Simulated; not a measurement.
Runs of the program on BaO2. It takes space group I4/mmm (No. 139, tetragonal). The conventional cell has a = 3.802 Å, b = 3.802 Å, c = 6.779 Å, α = 90.00°, β = 90.00°, γ = 90.00°. Ba (site symmetry 4/mmm) has 10 O at 2.65 to 2.79 Å as nearest neighbours. O (site symmetry 4mm) is surrounded by 1 O at 1.48 Å.

```csv
share of exact exchange,gap on the mesh (eV),pressure (GPa),largest force (eV/Å)
0.1,3.03,1.8,0.23
0.4,5.00,-1.5,1.12
0.15,3.35,(a),(b)
0.3,4.33,-0.4,0.83
0.5,(c),-2.5,1.40
```

Alike in all rows: task single point; level HSE06 form with a typed share of exact exchange; potentials or basis built-in PAW; no spin polarisation; cell as given; k mesh 5 × 5 × 5; cutoff (eV) 420; smearing fermi-dirac 0.05 eV; the mesh is coarse, so values aren't converged.

Problem. Estimate the missing entries.

Solution. (a) 1.2; (b) 0.38; (c) 5.68.

Caveats: all runs use coarse meshes; odd divisions of the mesh miss points on the zone boundary, where band edges often lie, so the gap on the mesh can be too wide; spin-orbit coupling is left out, which moves the levels of the heavy elements; the PAW data sets come from PBE, with cores solved anew for the run's functional, which leaves a small shift of forces and pressure; the thresholds are loose for stress; forces of over 1 eV/Å show positions far from the minimum, so gaps and moduli don't describe the material at rest (some runs).

A k mesh can miss the band edges, and the runs leave out spin-orbit coupling on Ba.

Time and hardware: 5 timed runs behind this (inputs of 3 atoms) needed 26 to 39 s of wall time each (median 28 s), on 2 threads of Intel Xeon Platinum 8259CL (Skylake/Cascade Lake) or Intel Xeon Platinum 8488C (Sapphire Rapids). Launch command: `dft run input.yaml --threads 2 --pin off --max-ram 5632MiB --backend cpu --events-out ev --progress --plain --runs-dir out`. The hosts were shared, so the times are rough. The program was a development build.
